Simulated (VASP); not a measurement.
# ZnSe, relaxation of the atoms: which settings are enough?

ZnSe, P1 (no. 1), 4 atoms in the cell. PBE; PAW potentials Se, Zn (PBE set). VASP 6.6.1.

Wanted: energy within 10 meV/atom; shortest distances from each atom, periodic images included within 0.02 Å.

What the run is for: geometry.

Caution: the series after EDIFF ran at its loose choice, so their scatter is partly unfinished convergence.

POSCAR:
```
ZnSe
1.0
    4.1077020000      0.0000000000      0.0000000000
    0.0000000000      4.1077020000      0.0000000000
    0.0000000000      0.0000000000      6.0703500000
Se Zn
2 2
Direct
    0.5102660000     -0.0061650000      0.7539080000
   -0.0273650000      0.5140520000      0.2494810000
    0.4928920000      0.4820800000      0.0026810000
   -0.0116890000      0.0031880000      0.0124670000
```

The series start from Plane-wave cutoff (eV): 360; k-point mesh: 4 × 4 × 3; Ionic threshold (EDIFFG): -0.01; Electronic threshold (eV): 1e-6; Precision mode (PREC): Accurate; Relaxation algorithm: IBRION=2; Electronic steps between moves: NELMIN=4 ALGO=Normal. Each series keeps the choices made before it, and each single choice may use up half of a tolerance.

## Plane-wave cutoff (eV)

| Plane-wave cutoff (eV) | Energy less reference (meV/atom) | Shortest distances from each atom, periodic images included, largest deviation (Å) | SCF iterations | Time (s) |
|---|---|---|---|---|
| 250 | 12 | 0.002 | 92 | 45 |
| 280 | 3 | 0.001 | 82 | 47 |
| 320 | 1 | 0.002 | 78 | 45 |
| 360 | 1 | 0.000 | 82 | 73 |
| 440 | 0 | 0.000 | 82 | 75 |
| 550 (reference) | 0 | 0.000 | 82 | 100 |

Chosen: 280, the loosest value from which every tighter one stays within half of the tolerance.

## k-point mesh

| k-point mesh | Energy less reference (meV/atom) | Shortest distances from each atom, periodic images included, largest deviation (Å) | SCF iterations | Time (s) |
|---|---|---|---|---|
| 2 × 2 × 2 | 243 | 0.007 | 107 | 36 |
| 3 × 3 × 2 | 49 | 0.003 | 98 | 36 |
| 4 × 4 × 3 | 11 | 0.001 | 82 | 47 |
| 5 × 5 × 3 | 2 | 0.000 | 80 | 56 |
| 6 × 6 × 4 (reference) | 0 | 0.000 | 78 | 91 |

Chosen: 5 × 5 × 3.

## Ionic threshold (EDIFFG)

| Ionic threshold (EDIFFG) | Energy less reference (meV/atom) | Shortest distances from each atom, periodic images included, largest deviation (Å) | SCF iterations | Time (s) |
|---|---|---|---|---|
| -0.1 | 1 | 0.012 | 46 | 32 |
| -0.05 | 0 | 0.007 | 63 | 43 |
| -0.02 | 0 | 0.003 | 72 | 51 |
| -0.01 | 0 | 0.001 | 80 | 56 |
| -0.005 | 0 | 0.001 | 88 | 61 |
| -0.002 (reference) | 0 | 0.000 | 96 | 68 |

Chosen: -0.05.

## Electronic threshold (eV)

| Electronic threshold (eV) | Energy less reference (meV/atom) | Shortest distances from each atom, periodic images included, largest deviation (Å) | SCF iterations | Time (s) |
|---|---|---|---|---|
| 0.0001 | 0 | 0.003 | 41 | 31 |
| 1e-5 | 0 | 0.002 | 48 | 40 |
| 1e-6 | 0 | 0.000 | 63 | 43 |
| 1e-7 (reference) | 0 | 0.000 | 76 | 55 |

Chosen: 0.0001.

## Precision mode (PREC)

| Precision mode (PREC) | Energy less reference (meV/atom) | Shortest distances from each atom, periodic images included, largest deviation (Å) | SCF iterations | Time (s) |
|---|---|---|---|---|
| Normal | -1 | 0.003 | 41 | 22 |
| Accurate (reference) | 0 | 0.000 | 41 | 31 |

Chosen: Normal.

## Relaxation algorithm

| Relaxation algorithm | Energy less reference (meV/atom) | Shortest distances from each atom, periodic images included, largest deviation (Å) | SCF iterations |
|---|---|---|---|
| IBRION=2 | 0 | 0.000 | 41 |
| IBRION=2 POTIM=0.2 | 0 | 0.002 | 49 |
| IBRION=2 POTIM=0.8 | 0 | 0.002 | 45 |
| IBRION=1 | 0 | 0.006 | 36 |
| IBRION=1 POTIM=0.2 | 0 | 0.009 | 49 |
| IBRION=1 POTIM=0.3 NFREE=9 | 0 | 0.007 | 32 |
| IBRION=3 POTIM=0.2 SMASS=0.4 | 0 | 0.009 | 48 |
| IBRION=3 POTIM=0.3 | 0 | 0.006 | 34 |

Chosen: IBRION=2.

## Electronic steps between moves

| Electronic steps between moves | Energy less reference (meV/atom) | Shortest distances from each atom, periodic images included, largest deviation (Å) | SCF iterations |
|---|---|---|---|
| NELMIN=4 ALGO=Normal | 0 | 0.000 | 41 |
| ALGO=Normal | 0 | 0.003 | 36 |
| NELMIN=4 MAXMIX=40 ALGO=Normal | 0 | 0.002 | 40 |
| NELMIN=4 ALGO=Fast | 0 | 0.004 | 42 |
| NELMIN=4 MAXMIX=40 ALGO=Fast | 0 | 0.002 | 58 |

Chosen: NELMIN=4 ALGO=Normal.

## All choices together

| Input | Energy less reference (meV/atom) | Shortest distances from each atom, periodic images included, largest deviation (Å) | Time (s) |
|---|---|---|---|
| the program's defaults (naive) | 15 | 0.005 | 15 |
| chosen settings | 4 | 0.008 | 22 |
| reference settings throughout | 0 | 0.000 | 307 |

The tolerance is met.

## The input

INCAR:
```
SYSTEM = ZnSe
GGA = PE
ISMEAR = 0
SIGMA = 0.03
LWAVE = .False.
LCHARG = .False.
ISIF = 2
NSW = 120
PREC = Normal
LASPH = .True.
LREAL = .False.
ALGO = Normal
EDIFF = 1E-4
NELM = 120
GGA_COMPAT = .False.
IBRION = 2
EDIFFG = -0.05
NELMIN = 4
ENCUT = 280
EFERMI = MIDGAP
KPAR = 4
```

KPOINTS:
```
Automatic mesh
0
Gamma
  5 5 3
  0 0 0
```

Commands:
```
cat potpaw_PBE.64/Se/POTCAR potpaw_PBE.64/Zn/POTCAR > POTCAR
mpirun -np 4 vasp_std > vasp.out
```

Limits: this is another structure than the stable one of the compound.

The chosen input took VASP 6.6.1 22 s on 4 cores (Intel Xeon Platinum 8259CL @ 2.50GHz (Skylake/Cascade Lake)), a shared host.

## An input that fails: too few ionic steps

It ends without the result that was asked for.

Changes against the starting input:
```
- NSW = 120
- NELM = 120
+ NSW = 2
+ NELM = 82
```
